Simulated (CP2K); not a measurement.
# AlPt (P1) in CP2K: convergence with r cutoff

Aim: find how far r cutoff must go before the results for AlPt settle, at BLYP+D3(BJ). This setting moves, with any that are tied to it; all else stays.

Program: CP2K 2026.2. These are calculated values, not measurements. Logs are shortened: lines on timing, memory, paths and dates and some standing lists are left out, and cuts for length are marked.

**1. The cell of the first run**

The typed cell holds 2 atoms: a = 3.092 Å, b = 3.092 Å, c = 3.092 Å, α = 90.00°, β = 90.00°, γ = 90.00°.

The cell comes from a database or a generator and needn't be the stable form of this composition.

The cell isn't the ideal one: atoms moved at random, drawn with an rms of 0.15 Å.

**2. With r cutoff 6**

File alpt_converge.inp:

```
&GLOBAL
  PROJECT alpt_converge
  RUN_TYPE ENERGY_FORCE
  PRINT_LEVEL LOW
&END GLOBAL
&FORCE_EVAL
  METHOD QS
  STRESS_TENSOR ANALYTICAL
  &DFT
    BASIS_SET_FILE_NAME BASIS_MOLOPT
    POTENTIAL_FILE_NAME GTH_POTENTIALS
    &MGRID
      CUTOFF 450
      REL_CUTOFF 60
      NGRIDS 4
    &END MGRID
    &QS
      METHOD GPW
      EPS_DEFAULT 1.0E-9
    &END QS
    &KPOINTS
      SCHEME MONKHORST-PACK 7 7 7
      GAMMA_CENTERED T
      SYMMETRY T
      SYMMETRY_BACKEND SPGLIB
    &END KPOINTS
    &SCF
      SCF_GUESS ATOMIC
      EPS_SCF 1.0E-6
      MAX_SCF 100
      ADDED_MOS 13
      CHOLESKY OFF
      EPS_EIGVAL 1.0E-7
      &DIAGONALIZATION ON
        ALGORITHM STANDARD
      &END DIAGONALIZATION
      &MIXING ON
        METHOD BROYDEN_MIXING
        ALPHA 0.4
        BETA 1.5
        NBUFFER 8
      &END MIXING
      &SMEAR ON
        METHOD FERMI_DIRAC
        ELECTRONIC_TEMPERATURE 580.23
      &END SMEAR
    &END SCF
    &XC
      &XC_FUNCTIONAL
        &GGA_X_B88
        &END GGA_X_B88
        &GGA_C_LYP
        &END GGA_C_LYP
      &END XC_FUNCTIONAL
      &VDW_POTENTIAL
        POTENTIAL_TYPE PAIR_POTENTIAL
        &PAIR_POTENTIAL
          TYPE DFTD3(BJ)
          REFERENCE_FUNCTIONAL BLYP
          PARAMETER_FILE_NAME dftd3.dat
          R_CUTOFF 6
        &END PAIR_POTENTIAL
      &END VDW_POTENTIAL
    &END XC
    &PRINT
      &KPOINTS ON
      &END KPOINTS
      &MULLIKEN ON
      &END MULLIKEN
      &MO ON
        ENERGIES T
        OCCUPATION_NUMBERS T
        &EACH
          QS_SCF 0
        &END EACH
        ADD_LAST NUMERIC
      &END MO
    &END PRINT
  &END DFT
  &SUBSYS
    &CELL
      A 3.0915460000 0.0000000000 0.0000000000
      B 0.0000000000 3.0915460000 0.0000000000
      C 0.0000000000 0.0000000000 3.0915460000
      PERIODIC XYZ
    &END CELL
    &COORD
      SCALED
      Pt  0.4799670000 0.5331740000 0.4980870000
      Al  0.0091140000 -0.0290610000 -0.0458430000
    &END COORD
    &KIND Pt
      BASIS_SET DZVP-MOLOPT-SR-GTH-q18
      POTENTIAL GTH-PBE-q18
    &END KIND
    &KIND Al
      BASIS_SET DZVP-MOLOPT-SR-GTH-q3
      POTENTIAL GTH-BLYP-q3
    &END KIND
    &PRINT
      &ATOMIC_COORDINATES ON
      &END ATOMIC_COORDINATES
      &CELL ON
      &END CELL
      &SYMMETRY ON
      &END SYMMETRY
    &END PRINT
  &END SUBSYS
  &PRINT
    &FORCES ON
    &END FORCES
    &STRESS_TENSOR ON
    &END STRESS_TENSOR
  &END PRINT
&END FORCE_EVAL
```

Potentials or basis: GTH_POTENTIALS Pt GTH-PBE-q18, Al GTH-BLYP-q3; DZVP-MOLOPT-SR-GTH basis.

On the command line:

```bash
OMP_NUM_THREADS=1 cp2k.psmp -i alpt_converge.inp -o alpt_converge.out
```

alpt_converge.out:

```text

 CP2K| version string:                                       CP2K version 2026.2
 CP2K| Input file name                                         alpt_converge.inp

 GLOBAL| Force Environment number                                              1
 GLOBAL| Basis set file name                                        BASIS_MOLOPT
 GLOBAL| Potential file name                                      GTH_POTENTIALS
 GLOBAL| MM Potential file name                                     MM_POTENTIAL
 GLOBAL| Coordinate file name                                      __STD_INPUT__
 GLOBAL| Method name                                                        CP2K
 GLOBAL| Project name                                              alpt_converge
 GLOBAL| Run type                                                   ENERGY_FORCE
 GLOBAL| FFT library                                                       FFTW3
[... 8 lines left out ...]
 GLOBAL| CPU model name                                                  UNKNOWN

 CELL| Volume [angstrom^3]:                                            29.547935
 CELL| Vector a [angstrom]:       3.092     0.000     0.000   |a| =     3.091546
 CELL| Vector b [angstrom]:       0.000     3.092     0.000   |b| =     3.091546
 CELL| Vector c [angstrom]:       0.000     0.000     3.092   |c| =     3.091546
 CELL| Angle (b,c), alpha [degree]:                                    90.000000
 CELL| Angle (a,c), beta  [degree]:                                    90.000000
 CELL| Angle (a,b), gamma [degree]:                                    90.000000
 CELL| Numerically orthorhombic:                                             YES
 CELL| Periodicity                                                           XYZ

 CELL_REF| Volume [angstrom^3]:                                        29.547935
 CELL_REF| Vector a [angstrom     3.092     0.000     0.000   |a| =     3.091546
 CELL_REF| Vector b [angstrom     0.000     3.092     0.000   |b| =     3.091546
 CELL_REF| Vector c [angstrom     0.000     0.000     3.092   |c| =     3.091546
 CELL_REF| Angle (b,c), alpha [degree]:                                90.000000
 CELL_REF| Angle (a,c), beta  [degree]:                                90.000000
 CELL_REF| Angle (a,b), gamma [degree]:                                90.000000
 CELL_REF| Numerically orthorhombic:                                         YES
 CELL_REF| Periodicity                                                       XYZ

[... 8 lines left out ...]
 TOTAL NUMBERS AND MAXIMUM NUMBERS

  Total number of            - Atomic kinds:                                   2
                             - Atoms:                                          2
                             - Shell sets:                                     2
                             - Shells:                                        13
                             - Primitive Cartesian functions:                 10
                             - Cartesian basis functions:                     45
                             - Spherical basis functions:                     39

  Maximum angular momentum of- Orbital basis functions:                        3
                             - Local part of the GTH pseudopotential:          2
                             - Non-local part of the GTH pseudopotential:      5

 MODULE QUICKSTEP: ATOMIC COORDINATES IN ANGSTROM

   Atom Kind Element         X             Y             Z       Z(eff)     Mass
      1    1 Pt   78      1.483840      1.648332      1.539859  18.0000 195.0840
      2    2 Al   13      0.028176     -0.089843     -0.141726   3.0000  26.9815

 Crystal Symmetry Information
       International Symbol:                                                  P1
       Point Group Symbol:                                                     1
       Schoenflies Symbol:                                                  C1^1
       Number of Symmetry Operations:                                          1

 SCF PARAMETERS         Density guess:                                    ATOMIC
[... 34 lines left out ...]
 BRILLOUIN| List of Kpoints [2 Pi/Bohr]                                      172
 BRILLOUIN| Number           Weight            X              Y              Z
 BRILLOUIN|     1           0.00583       -0.42857       -0.42857       -0.42857
 BRILLOUIN|     2           0.00583       -0.42857       -0.42857       -0.28571
 BRILLOUIN|     3           0.00583       -0.42857       -0.42857       -0.14286
 BRILLOUIN|     4           0.00583       -0.42857       -0.42857        0.00000
 BRILLOUIN|     5           0.00583       -0.42857       -0.42857        0.14286
 BRILLOUIN|     6           0.00583       -0.42857       -0.42857        0.28571
[... 32 lines left out ...]
 BRILLOUIN|    39           0.00583       -0.42857        0.28571        0.00000
 BRILLOUIN|    40           0.00583       -0.42857        0.28571        0.14286
 [... further k-points ...]
 *******************************************************************************

 Extrapolation method: initial_guess

 Number of electrons:                                                         21
 Number of occupied orbitals:                                                 11
 Number of molecular orbitals:                                                24

 Number of orbital functions:                                                 39
 Number of independent orbital functions:                                     39

 SCF WAVEFUNCTION OPTIMIZATION

  Step     Update method      Time    Convergence         Total energy    Change
  ------------------------------------------------------------------------------
     1 NoMix/Diag. 0.40E+00    1.5     1.40800297      -122.8374354021 -1.23E+02
     2 Broy./Diag. 0.40E+00    1.3     0.05115877      -123.4226957385 -5.85E-01
     3 Broy./Diag. 0.40E+00    1.3     0.04045648      -122.7135116109  7.09E-01
     4 Broy./Diag. 0.40E+00    1.3     0.00792651      -122.2767171223  4.37E-01
     5 Broy./Diag. 0.40E+00    1.3     0.00257558      -122.2865010671 -9.78E-03
     6 Broy./Diag. 0.40E+00    1.3     0.00447111      -122.2867391454 -2.38E-04
     7 Broy./Diag. 0.40E+00    1.3     0.00017724      -122.2831647581  3.57E-03
     8 Broy./Diag. 0.40E+00    1.3     0.00035196      -122.2815248871  1.64E-03
     9 Broy./Diag. 0.40E+00    1.3     0.00003869      -122.2817244714 -2.00E-04
    10 Broy./Diag. 0.40E+00    1.3     0.00002153      -122.2817411138 -1.66E-05
    11 Broy./Diag. 0.40E+00    1.3     0.00000469      -122.2817297130  1.14E-05
    12 Broy./Diag. 0.40E+00    1.3     0.00000082      -122.2817293961  3.17E-07

  *** SCF run converged in    12 steps ***

  Electronic density on regular grids:        -20.9999999987        0.0000000013
  Core density on regular grids:               20.9999999819       -0.0000000181
  Total charge density on r-space grids:       -0.0000000169
  Total charge density g-space grids:          -0.0000000169

  Overlap energy of the core charge distribution:               0.00000000010212
  Self energy of the core charge distribution:               -188.43932090495062
  Core Hamiltonian energy:                                     41.98979820962680
  Hartree energy:                                              36.74304382028966
  Exchange-correlation energy:                                -12.48010574967319
  Dispersion energy:                                           -0.09502500876950
  Electronic entropic energy:                                  -0.00011976265432
  Fermi energy:                                                 0.49104617006920

  Total energy:                                              -122.28172939614673
  Total energy (extrapolated to T->0):                       -122.28166951481957

 MO| EIGENVALUES AND OCCUPATION NUMBERS FOR K POINT 1
 MO|
 MO|  Index      Eigenvalue [a.u.]        Eigenvalue [eV]             Occupation
 MO|      1              -3.139175             -85.421303               2.000000
 MO|      2              -1.484430             -40.393401               2.000000
 MO|      3              -1.483841             -40.377368               2.000000
 MO|      4              -1.483284             -40.362205               2.000000
 MO|      5               0.243192               6.617583               2.000000
 MO|      6               0.254612               6.928340               2.000000
[... 406 lines left out ...]
 MO|     23               1.677955              45.659482               0.000000
 MO|     24               1.700620              46.276233               0.000000
 MO| Sum:                                                              20.000044
 MO| E(Fermi):            0.491046 a.u.         13.362046 eV

 [... the levels of further k-points ...]

 !-----------------------------------------------------------------------------!
                     Mulliken Population Analysis

 #  Atom  Element  Kind  Atomic population                           Net charge
       1     Pt       1         19.171608                             -1.171608
       2     Al       2          1.828392                              1.171608
 # Total charge                             21.000000                  0.000000

 !-----------------------------------------------------------------------------!

 ENERGY| Total FORCE_EVAL ( QS ) energy [hartree]           -122.281728992795493

 FORCES| Atomic forces [hartree/bohr]
 FORCES|   Atom     x               y               z               |f|
 FORCES|      1  8.01212737E-03 -1.42878343E-02 -1.12445745E-02   1.98689922E-02
 FORCES|      2 -7.66697000E-03  1.43216660E-02  1.09931009E-02   1.96148111E-02
 FORCES| Sum     3.45157367E-04  3.38316968E-05 -2.51473591E-04
 FORCES| Total atomic force                                       4.28389027E-04

 STRESS| Analytical stress tensor [bar]
 STRESS|                        x                   y                   z
 STRESS|      x       -4.86780112386E+04  -2.46158981305E+04  -1.85985995191E+04
 STRESS|      y       -2.46158981305E+04  -5.94149866330E+04   3.55227488890E+04
 STRESS|      z       -1.85985995191E+04   3.55227488890E+04  -5.33590862605E+04
 STRESS| 1/3 Trace                                            -5.38173613774E+04
 STRESS| Determinant                                          -7.48943211858E+12

 STRESS| Eigenvectors and eigenvalues of the analytical stress tensor [bar]
 STRESS|                        1                   2                   3
 STRESS| Eigenvalues  -9.30135445660E+04  -6.72410599112E+04  -1.19747965483E+03
 STRESS|      x          -0.172565979446      0.823120564287      0.541011570473
 STRESS|      y          -0.772519845651      0.227656788267     -0.592777761755
 STRESS|      z           0.611092522302      0.520235449968     -0.596591154630
```

Run time: 19 s. Hardware: 1 thread of Arm Neoverse V2, shared host; peak memory 0.24 GiB.

Results:

```
Free energy            : -3327.4551 eV
Pressure               : -5.4 GPa
Largest force          : 1.022 eV/Å
Band gap on the k mesh : none (metal or under the smearing width)
Mulliken charges       : Pt -1.17; Al +1.17 e
```

**3. With r cutoff 8**

alpt_converge.inp, as its differences from that of step 2:

```diff
@@ -60,3 +60,3 @@
           PARAMETER_FILE_NAME dftd3.dat
-          R_CUTOFF 6
+          R_CUTOFF 8
         &END PAIR_POTENTIAL
```

Potentials or basis: GTH_POTENTIALS Pt GTH-PBE-q18, Al GTH-BLYP-q3; DZVP-MOLOPT-SR-GTH basis.

On the command line:

```bash
OMP_NUM_THREADS=1 cp2k.psmp -i alpt_converge.inp -o alpt_converge.out
```

Wall time 20 s (1 thread of Arm Neoverse V2, shared host); peak memory 0.24 GiB.

What came out:

* Free energy: -3327.4724 eV
* Pressure: -5.6 GPa
* Largest force: 1.022 eV/Å
* Band gap on the k mesh: none (metal or under the smearing width)
* Mulliken charges: Pt -1.17; Al +1.17 e

**4. With r cutoff 10**

alpt_converge.inp, as its differences from that of step 3:

```diff
@@ -60,3 +60,3 @@
           PARAMETER_FILE_NAME dftd3.dat
-          R_CUTOFF 8
+          R_CUTOFF 10
         &END PAIR_POTENTIAL
```

On the command line:

```bash
OMP_NUM_THREADS=1 cp2k.psmp -i alpt_converge.inp -o alpt_converge.out
```

Wall time 19 s (1 thread of Arm Neoverse V2, shared host); peak memory 0.25 GiB.

Results:

- Free energy: -3327.4781 eV
- Pressure: -5.7 GPa
- Largest force: 1.022 eV/Å
- Band gap on the k mesh: none (metal or under the smearing width)
- Mulliken charges: Pt -1.17; Al +1.17 e

**5. With r cutoff 13**

alpt_converge.inp, as its differences from that of step 4:

```diff
@@ -60,3 +60,3 @@
           PARAMETER_FILE_NAME dftd3.dat
-          R_CUTOFF 10
+          R_CUTOFF 13
         &END PAIR_POTENTIAL
```

On the command line:

```bash
OMP_NUM_THREADS=1 cp2k.psmp -i alpt_converge.inp -o alpt_converge.out
```

It took 20 s on 1 thread of Arm Neoverse V2, shared host; peak memory 0.24 GiB.

What came out:

* Free energy: -3327.4813 eV
* Pressure: -5.7 GPa
* Largest force: 1.022 eV/Å
* Band gap on the k mesh: none (metal or under the smearing width)
* Mulliken charges: Pt -1.17; Al +1.17 e

**6. With r cutoff 17**

alpt_converge.inp, as its differences from that of step 5:

```diff
@@ -60,3 +60,3 @@
           PARAMETER_FILE_NAME dftd3.dat
-          R_CUTOFF 13
+          R_CUTOFF 17
         &END PAIR_POTENTIAL
```

Potentials or basis: GTH_POTENTIALS Pt GTH-PBE-q18, Al GTH-BLYP-q3; DZVP-MOLOPT-SR-GTH basis.

On the command line:

```bash
OMP_NUM_THREADS=1 cp2k.psmp -i alpt_converge.inp -o alpt_converge.out
```

Wall time 21 s (1 thread of Arm Neoverse V2, shared host); peak memory 0.24 GiB.

Results (log left out):

```
Free energy            : -3327.4827 eV
Pressure               : -5.7 GPa
Largest force          : 1.022 eV/Å
Band gap on the k mesh : none (metal or under the smearing width)
Mulliken charges       : Pt -1.17; Al +1.17 e
```

**7. With r cutoff 22**

alpt_converge.inp, as its differences from that of step 6:

```diff
@@ -60,3 +60,3 @@
           PARAMETER_FILE_NAME dftd3.dat
-          R_CUTOFF 17
+          R_CUTOFF 22
         &END PAIR_POTENTIAL
```

On the command line:

```bash
OMP_NUM_THREADS=1 cp2k.psmp -i alpt_converge.inp -o alpt_converge.out
```

Wall time 20 s (1 thread of Arm Neoverse V2, shared host); peak memory 0.25 GiB.

The run converged. Its results:

```
Free energy            : -3327.4833 eV
Pressure               : -5.7 GPa
Largest force          : 1.022 eV/Å
Band gap on the k mesh : none (metal or under the smearing width)
Mulliken charges       : Pt -1.17; Al +1.17 e
```

**8. With r cutoff 30**

alpt_converge.inp, as its differences from that of step 7:

```diff
@@ -60,3 +60,3 @@
           PARAMETER_FILE_NAME dftd3.dat
-          R_CUTOFF 22
+          R_CUTOFF 30
         &END PAIR_POTENTIAL
```

On the command line:

```bash
OMP_NUM_THREADS=1 cp2k.psmp -i alpt_converge.inp -o alpt_converge.out
```

It took 20 s on 1 thread of Arm Neoverse V2, shared host; peak memory 0.26 GiB.

The run converged. Its results:

```
Free energy            : -3327.4836 eV
Pressure               : -5.7 GPa
Largest force          : 1.022 eV/Å
Band gap on the k mesh : none (metal or under the smearing width)
Mulliken charges       : Pt -1.17; Al +1.17 e
```

**9. Result**

| r cutoff | energy less the tightest run, at zero smearing (meV/atom) | pressure (GPa) | SCF cycles | CPU time (s) | peak memory (GiB) |
| --- | --- | --- | --- | --- | --- |
| 6 | 14.25 | -5.38 | 12 | 19 | 0.24 |
| 8 | 5.56 | -5.59 | 12 | 20 | 0.24 |
| 10 | 2.72 | -5.65 | 12 | 19 | 0.25 |
| 13 | 1.11 | -5.69 | 12 | 20 | 0.24 |
| 17 | 0.44 | -5.71 | 12 | 21 | 0.24 |
| 22 | 0.15 | -5.71 | 12 | 20 | 0.25 |
| 30 | 0.00 | -5.71 | 12 | 20 | 0.26 |

Against the tightest run, the energy stays within 1 meV/atom from 17 on; the pressure stays within 0.1 GPa from 10 on. The tightest run that finished is the yardstick and may itself not be fully converged.

Caveats: the potentials were made for another functional, which shifts forces and pressure; the basis of atomic orbitals isn't converged, which shifts pressures, moduli and gaps; pairwise dispersion overbinds metals, which lowers pressure and volume.
